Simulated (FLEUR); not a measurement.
The system is TiAu.

```
CELL_PARAMETERS angstrom
2.98648 0.00000 0.00000
-1.49324 2.58636 0.00000
0.00000 0.00000 4.55402
ATOMIC_POSITIONS crystal
Au 0.33333 0.66667 0.50000
Ti 0.00000 0.00000 0.00000
```

Measurements of this composition are mostly on another form, of space group No. 51.

Base run:

- Program: FLEUR MaX-R8.1 (later development tree)
- Functional: LDA
- Potentials or basis: all-electron
- Basis: FLAPW
- Kmax: 4.1 1/bohr
- k mesh: 8 × 8 × 5
- Occupations: fermi-dirac, width 0.05 eV
- Spin: collinear spin, ferromagnetic start
- Starting moments: [0.0, 1.001] μB
- Hubbard terms: Ti d U = 5 eV

Its results: band gap on the k mesh none (metal or under the smearing width); net moment 1.27 μB per cell; site moments Au -0.00; Ti +1.01 μB.

Question: The run is repeated on the same cell with these changes: hubbard terms from Ti d U = 5 eV to Ti d U = 4 eV. What comes out?

Answer: Band gap on the k mesh none (metal or under the smearing width); net moment 1.11 μB per cell; site moments Au +0.00; Ti +0.86 μB.

Caveats: the U is typed as a test and isn't derived for this compound.

Time and hardware: of two timed runs behind this (inputs of 2 atoms), the shorter took 1.7 min of wall time and the longer 2.1 min, on one thread of Arm Neoverse V2. Launch command: `inpgen -f crystal.txt -profile fastHighL; fleur_MPI; fleur_MPI (dos)`. The hosts were shared with other jobs.
